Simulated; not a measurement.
The system is SiO2.

```xyz
9
Lattice="4.9150 0.0000 0.0000 -2.4575 4.2565 0.0000 0.0000 0.0000 5.4313" Properties=species:S:1:pos:R:3 pbc="T T T"
Si    2.3047    0.0000    1.8104
Si   -1.1523    1.9959    3.6209
Si    1.3051    2.2606    0.0000
O     2.7648    2.4969    4.7892
O     3.2374    0.6137    2.9788
O     1.3702    1.1459    1.1683
O    -1.0873    3.1105    2.4525
O     0.7800    3.6428    0.6421
O     0.3073    1.7596    4.2630
```

The cell comes from a database or a generator and needn't be the stable form of this composition.

Base run:

| Item | Value |
| --- | --- |
| Program | unnamed code |
| Functional | PBE |
| Potentials or basis | built-in PAW |
| Cutoff | 420 eV |
| Density cutoff | 1680 eV |
| k mesh | 6 × 6 × 5 |
| Occupations | fermi-dirac, width 0.05 eV |
| Spin | no spin polarisation |

Its results: band gap on the k mesh 5.95 eV, indirect (least direct gap 6.25 eV); largest force 0.285 eV/Å.

Problem. The run is repeated on the same cell with these changes: functional from PBE to HSE06; k mesh from 6 × 6 × 5 to 4 × 4 × 4. What comes out?

Solution. Band gap on the k mesh 7.81 eV, indirect (least direct gap 8.10 eV); largest force 0.064 eV/Å.

Several settings changed at once, so the effect can't be laid on one alone.

Caveats: the PAW data sets come from PBE, with cores solved anew for the run's functional, which leaves a small shift of forces and pressure (some runs).

Not every run made on this cell is shown here.

Wall-clock times with 9 atoms in the input: HSE06 single point, 12 s on one NVIDIA H100 GPU, with 2 threads of AMD EPYC 7R13 (Zen 3); PBE band structure, 18 s on 4 threads of Arm Neoverse V1. Launch command of the longer: `dft run input.yaml --threads 4 --pin off --max-ram 11264MiB --backend cpu --events-out ev --progress --plain --runs-dir out`. Each time covers all that its run computed. The hosts were shared with other jobs. The program was a development build.
